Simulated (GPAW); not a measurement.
Input of a GPAW 26.7.0 run:

The input run.py:

```python
from ase import Atoms
from ase.filters import FrechetCellFilter
from ase.io import write
from ase.optimize import BFGS
from gpaw import GPAW, PW, setup_paths

setup_paths.insert(0, '.')

atoms = Atoms(['Mo'],
              cell=[[-1.5838089719, 1.5838089719, 1.5838089719],
                    [1.5838089719, -1.5838089719, 1.5838089719],
                    [1.5838089719, 1.5838089719, -1.5838089719]],
              scaled_positions=[[0.0, 0.0, 0.0]],
              pbc=True)

calc = GPAW(mode=PW(600),
            xc='PBEsol',
            kpts={'size': (12, 12, 12), 'gamma': True},
            occupations={'name': 'fermi-dirac', 'width': 0.05},
            nbands=16,
            convergence={'density': 1e-05, 'forces': 0.0001},
            maxiter=150,
            txt='gpaw.txt')
atoms.calc = calc
opt = BFGS(FrechetCellFilter(atoms), trajectory='relax.traj', logfile='-')
done = opt.run(fmax=0.02, steps=60)
calc.write('gs.gpw')
write('result.traj', atoms)
print('Converged:', done)
print('Cell:', atoms.cell.cellpar().round(4))
print('Volume:', round(atoms.get_volume(), 4))
print(atoms.get_scaled_positions().round(5))
```

Potentials or basis: PAW data sets generated in the run's folder for this functional, pw.

Run with:

```sh
$ gpaw-setup -f PBEsol Mo
$ OMP_NUM_THREADS=1 python run.py
```

Task: Predict the space group after relaxing (to 0.05 Å).

Result: Im-3m (No. 229).

Task: Predict the relaxed cell.

Result: a = 2.708 Å, b = 2.708 Å, c = 2.708 Å, α = 109.47°, β = 109.47°, γ = 109.47°.

Final structure:
```
Mo
1.0
    -1.56368    1.56368    1.56368
     1.56368   -1.56368    1.56368
     1.56368    1.56368   -1.56368
Mo
1
Direct
  0.00000 0.00000 0.00000
```

Caveat: the real-space grid changes only in steps as the cell moves.

Timing: the PBEsol cell relaxation behind this took 39 s (wall time) on one thread of Intel Xeon Platinum 8259CL (Skylake/Cascade Lake). The host was shared, so the time is rough.
